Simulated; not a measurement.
**Relaxing yttrium (hcp)**

The calculation used DFT, PBEsol, plane waves (420 eV) with PAW, scalar-relativistic. The PAW files were generated under PBE, with cores re-solved for the functional.

k-point mesh 10×10×6, Fermi-Dirac smearing 0.1 eV, no spin polarisation. Cell and atoms relax.

Starting structure:

```yaml
crystal:
  lattice:
    - [3.647399542, 0.0, 0.0]
    - [-1.823699771, 3.1587406611, 0.0]
    - [0.0, 0.0, 5.7306]
  atoms:
    - { symbol: "Y", position: [0.3333333333, 0.6666666667, 0.25] }
    - { symbol: "Y", position: [0.6666666667, 0.3333333333, 0.75] }
hamiltonian:
  xc: pbesol
  pseudopotentials:
    kind: paw
    paw:
      "Y": "pseudopotentials/Y.paw"
basis:
  ecutwfc: 420
  fft_grid_basis: typed
kpoints:
  mp_grid: { grid: [10, 10, 6], shift: [0, 0, 0] }
magnetization:
  spin_polarized: false
scf:
  occupations: { method: fermi_dirac, width: 0.1 }
relax:
  max_steps: 60
  f_tol: 0.01
  cell: {}
```

Q: What cell does the relaxation end in?

A: P6_3/mmc with a = 3.594 Å, c = 5.607 Å (c/a = 1.560); 31.37 Å³ per atom against 33.01 at the start (-5.0 %).

Q: How much energy does the relaxation gain?

A: 10.8 meV per atom.

Path of the relaxation (the plane waves are chosen anew near the end, which can shift the energy a little):

| step | E − E(final) (meV/atom) | V (Å³/atom) | P (GPa) | max force (eV/Å) |
| --- | --- | --- | --- | --- |
| 0 | 10.83 | 33.012 | -2.00 | 0.000 |
| 1 | -0.02 | 31.359 | 0.01 | 0.000 |
| 2 | -0.04 | 31.368 | 0.00 | 0.000 |
| 3 | 0.00 | 31.368 | 0.00 | 0.000 |

A run of the PBEsol relaxation behind this (2 atoms in its input) took 3 s on 4 threads (processor not recorded). The program was a development build.
